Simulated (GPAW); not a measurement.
The system is SnP.

```xyz
2
Lattice="0.0000 2.7793 2.7793 2.7793 0.0000 2.7793 2.7793 2.7793 0.0000" Properties=species:S:1:pos:R:3 pbc="T T T"
Sn    2.7793    2.7793    2.7793
P     0.0000    0.0000    0.0000
```

The cell comes from a database or a generator and needn't be the stable form of this composition.

Base run:

```yaml
Program: GPAW 26.7.0
Functional: RPBE
Potentials_or_basis: the program's PAW data sets (release 1.2.1) made for this functional
Cutoff: 600 eV
Basis: pw
k_mesh: 8 × 8 × 8
Occupations: gaussian, width 0.02 eV
Spin: no spin polarisation
```

Its results: band gap on the k mesh none (metal or under the smearing width); pressure 2.7 GPa.

The run is repeated on the same cell with these changes: functional from RPBE to PBE; potentials or basis from the program's PAW data sets (release 1.2.1) made for this functional to GPAW PAW data sets (gpaw-data 1.2.1). What comes out?

Band gap on the k mesh none (metal or under the smearing width); pressure 1.0 GPa.

Wall time of the runs with 2 atoms in the input: PBE single point, 12 s; RPBE single point, 13 s. They ran on one thread of Intel Xeon Platinum 8488C (Sapphire Rapids). Each time covers all that its run computed. The hosts were shared, so the times are rough.
